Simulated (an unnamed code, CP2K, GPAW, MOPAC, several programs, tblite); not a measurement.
**Many methods on one cell: In₂HgTe₄ (I-4)**

In₂HgTe₄ (started from an entry of an open crystallographic database), relaxed with r2SCAN in the unnamed code, was computed with several methods. It is tetragonal, I-4 (No. 82); conventional cell a = 6.355 Å, c = 12.573 Å, 36.27 Å³ an atom. In has 4 Te at 2.82 Å; Hg has 4 Te at 2.86 Å; Te has 2 In at 2.82 Å and 1 Hg at 2.86 Å. (Simulation; spin polarisation is off.)

```
In Hg Te
1.0
    -3.17767    3.17767    6.28656
     3.17767   -3.17767    6.28656
     3.17767    3.17767   -6.28656
In Hg Te
2 1 4
Direct
  0.75000 0.25000 0.50000
  0.50000 0.50000 0.00000
  0.00000 0.00000 0.00000
  0.36802 0.41101 0.50541
  0.58899 0.09439 0.95701
  0.90561 0.86262 0.49459
  0.13738 0.63198 0.04299
```

Gaps and times are for a single point on this cell; volume and bulk modulus come from each method's own relaxation or energy curve at fixed shape, which is too stiff where a cell has free coordinates or axes. Times are rough, from shared hosts (Arm Neoverse V1), and each method has its own mesh and cell size. A double dagger marks a value from a curve with shape and coordinates held. A star marks a curve whose lowest point is an end point. PM6 (MOPAC), PM7 (MOPAC), GFN2-xTB (tblite) treat a cluster of cells at its zone centre, which samples few k points: where these miss a band edge, the gap comes out too large for that reason alone. Gaps from k meshes are read at a limited set of points (mesh, symmetry points, PBE's band edges), so each method's own least gap may be somewhat smaller. xTB and the PM methods were fitted mostly to molecules, and can miss a solid's gap by electronvolts. Minimal bases can be far off for gaps. GLLB-SC's gap includes the derivative discontinuity. d marks a direct gap, i an indirect one (no mark: not told apart), a dash a value that wasn't computed or didn't pass its checks.

| method | kind | gap (eV) | own volume (Å³/atom) | bulk modulus (GPa) | atoms computed | processor time |
| --- | --- | --- | --- | --- | --- | --- |
| PM6 (MOPAC) | semi-empirical | 4.97 | – | – | 56 | – |
| PM7 (MOPAC) | semi-empirical | 8.18 | 37.27‡ | 94‡ | 56 | – |
| GFN2-xTB (tblite) | tight binding | 1.70 | 37.72‡ | 35‡ | 56 | – |
| light PBE (260 eV, its own mesh) | light plane-wave | 0.58 d | – | – | 7 | 7 s |
| PBE/SZV (CP2K) | small basis | 0.80 d | 40.24*‡ | – | 7 | – |
| PBE/DZVP (CP2K) | small basis | 0.66 d | 37.85‡ | 35‡ | 7 | – |
| PBE | semilocal | 0.61 d | 37.24 | 35‡ | 7 | 77 s |
| r2SCAN | semilocal | 0.97 d | 36.27 | 41‡ | 7 | 2.5 min |
| GLLB-SC (GPAW) | model potential | 1.16 | – | – | 7 | – |

Against r2SCAN (0.97 eV) the nearest gap at the points sampled is that of PBE/SZV (CP2K) (-0.17 eV) and the farthest that of PM7 (MOPAC) (+7.21 eV). r2SCAN is only a yardstick of convenience: semilocal gaps usually lie below measured ones, which GLLB-SC and hybrids aim to mend.

Volumes against r2SCAN's: PBE +2.7 %.

Runs without a result: GFN1-xTB (tblite) (single point).

Spin-orbit coupling is left out; in compounds of Pb, Bi, Tl or Hg it can lower a gap by up to about 1 eV, split its edges or invert the bands.
